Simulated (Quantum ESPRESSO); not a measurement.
# AlP under changes of volume

One of the cells (20.246 Å³/atom); the others are scaled copies at fixed shape and fractional positions:

```
P Al
1.0
     0.00000    2.72550    2.72550
     2.72550    0.00000    2.72550
     2.72550    2.72550    0.00000
P Al
1 1
Direct
  0.75000 0.75000 0.75000
  0.00000 0.00000 0.00000
```

| Quantity | Value |
| --- | --- |
| Program | Quantum ESPRESSO 7.5 |
| Functional | rev-vdW-DF2 |
| Potentials or basis | PseudoDojo 0.4.1 SR PBE standard |
| Cutoff | 599 eV |
| Density cutoff | 2395 eV |
| k mesh | 8 × 8 × 8 |
| Occupations | fermi-dirac, width 0.05 eV |
| Spin | no spin polarisation |

| volume (Å³/atom) | energy over the lowest point (meV/atom) | pressure (GPa) | gap on the mesh (eV) |
| --- | --- | --- | --- |
| 19.031 | 46.10 | 9.0 | 1.42 |
| 19.436 | 26.45 | 6.6 | 1.46 |
| 19.841 | 12.58 | 4.4 | 1.51 |
| 20.246 | 3.93 | 2.5 | 1.54 |
| 20.651 | 0.00 | 0.7 | 1.58 |
| 21.056 | 0.35 | -0.9 | 1.61 |
| 21.461 | ? | ? | ? |

Q: What does the run at 21.461 Å³/atom give?

A: Energy over the lowest point 4.57 meV/atom; pressure -2.4 GPa; gap on the mesh 1.65 eV.

Worked out: A Birch-Murnaghan fit of order 3 (a polynomial in V^(-2/3)) to the other rows has its minimum at 20.82 Å³/atom with B0 = V·E''(V) = 83 GPa and B' = 4.1. It gives 4.57 meV/atom at 21.461 Å³/atom, against the run's 4.57, and -dE/dV = -2.4 GPa, against -2.4. A straight line through the other rows of the gap, of slope 1.89 eV per unit of ln V, extrapolates to 1.65 eV, against the run's 1.65.

Energies are extrapolated to zero smearing.

Caveats: the potentials were made for another functional, which shifts forces and pressure.

A mesh can miss the band edges.

Time and hardware: 7 timed runs behind this (rev-vdW-DF2 single point; inputs of 2 atoms) took 92 s to 1.7 min of wall time each (median 96 s), on one thread of Intel Xeon at 2.7 GHz. Launch command: `OMP_NUM_THREADS=1 pw.x -in pw.in > pw.out`. The hosts were shared, so the times are rough.
